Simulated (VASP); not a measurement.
Here is a VASP 6.6.1 calculation.

INCAR

```
SYSTEM = NiO2
PREC = Accurate
ENCUT = 520
EDIFF = 1E-7
ISMEAR = -1
SIGMA = 0.05
LREAL = .False.
LASPH = .True.
NELM = 120
ALGO = Normal
ISIF = 2
LWAVE = .False.
LCHARG = .False.
ISPIN = 2
MAGMOM = 1 1 0 0 0 0
LORBIT = 11
LMAXMIX = 4
GGA = PE
NBANDS = 35
```

Contents of KPOINTS:

```
regular mesh
0
Gamma
  10 10 3
  0 0 0
```

The input POSCAR:

```
NiO2
1.0
    2.9121517351      0.0000000000      0.0000000000
   -1.4560758676      2.5219973823      0.0000000000
    0.0000000000      0.0000000000     10.5552700000
Ni O
2 4
Direct
    0.0037330000      0.0003080000      0.5038420000
   -0.0259150000     -0.0060940000      0.0047410000
    0.3317570000      0.6532460000      0.5902020000
    0.3278410000      0.6786390000      0.9158640000
    0.6665610000      0.3233310000      0.4111290000
    0.6636720000      0.3359030000      0.0928430000
```

Potentials or basis: VASP PAW PBE potentials, release 64 (Ni, O).

Command:

```console
$ cat potpaw_PBE.64/Ni/POTCAR potpaw_PBE.64/O/POTCAR > POTCAR
$ mpirun -np 1 vasp_std > vasp.out
```

(1) Predict the largest force.

(2) What does it give for the pressure?

(3) Predict the net moment.

(4) What does it give for the band gap on the k mesh?

## Answers

(1) 1.053 eV/Å.

(2) -8.8 GPa.

(3) 0.00 μB per cell.

(4) 0.93 eV, indirect (least direct gap 1.22 eV).

Caveat: an odd mesh through Γ misses points on the zone boundary, where band edges often lie.

Run time: the PBE single point behind this (6 atoms in its input) took 11 min of wall time on one MPI rank of AMD EPYC 9R45 (Zen 5). The host was shared with other jobs, which can slow a run.
